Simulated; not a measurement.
**NbB₂, one cell by several methods**

```
Nb B
1.0
     3.11000   -0.03110   -0.03110
    -1.58193    2.70889   -0.01138
    -0.03270   -0.03270    3.27000
Nb B
1 2
Cartesian
  0.0000 0.0000 0.0000
  -0.0343 1.7792 1.6170
  1.5297 0.8659 1.6105
```

Atom numbers follow the list: Nb1, B2, B3.

Conventional cell: a = 3.083 Å, b = 3.110 Å, c = 3.270 Å, α = 88.86°, β = 88.43°, γ = 60.86°. Around Nb (atom 1) lie 12 B at 2.38 to 2.45 Å. Around B (atom 2) lie 3 B at 1.78 to 1.81 Å.

The cell is COD entry 1510778, as deposited and not checked against the literature; nothing was relaxed. The listed cell was then made from it by scaling, straining or moving an atom.

Spin polarisation is left out, and whether a magnetic state lies lower isn't shown here.

Methods: DFT, PBEsol, PAW with the program's default frozen-core files, scalar-relativistic; DFT, PBEsol, all-electron PAW with datasets made for the crystal, scalar-relativistic; DFT, PBEsol, all-electron LAPW, scalar-relativistic.

For PAW: a Γ-centred 15×15×13 k mesh, Fermi–Dirac smearing of 0.08 eV, cutoff 420 eV, no spin polarisation; the PAW files were made with PBE, and the program remakes their frozen cores for this functional. The crystal-made all-electron datasets (AE datasets) take a cutoff of 320 eV at this cell. LAPW targets a basis error of 1 meV/atom. The runs share mesh, smearing and spin set-up. Plane-wave (PAW) pressures include the program's estimate of the Pulay term.

Stress and pressure are positive in compression.

The change that made this cell: equal xy, yz and zx engineering shear strains of -2 %.

Spin–orbit coupling is left out, which moves gradients at and beside heavy atoms by some per cent and at worst by a factor of two.

In a metal, gradients converge slowly with the k mesh: the values move by tens of per cent from one mesh to another, at times in sign, so only the comparison on one mesh counts.

| quantity | PAW | AE datasets | LAPW |
| --- | --- | --- | --- |
| pressure (GPa) | -0.73 | -0.77 | -0.77 |
| stress xx (GPa) | -1.86 | -1.91 | -1.91 |
| stress yy (GPa) | -1.93 | -1.98 | -1.98 |
| stress zz (GPa) | 1.60 | 1.59 | 1.59 |
| stress yz (GPa) | 4.88 | 4.88 | 4.88 |
| stress xz (GPa) | 4.89 | 4.89 | 4.89 |
| stress xy (GPa) | 5.11 | 5.11 | 5.11 |
| force on B2, x (eV/Å) | -0.031 | -0.031 | -0.031 |
| largest principal field gradient Vzz at Nb1 (10²¹ V/m²) | 5.30 | 5.33 | – |

PAW's pressure differs from the LAPW value by +0.04 GPa.

Timing: 3 timed runs behind this (inputs of 3 atoms) needed 57 s to 9.8 min of wall time each, on one thread of Intel Xeon at 2.5 GHz (Skylake/Cascade Lake). Launch command: `dft run input.yaml --threads 1 --pin off --max-ram 4096MiB --backend cpu --events-out ev --progress --plain --runs-dir out`. The hosts were shared, and the program was a development build.
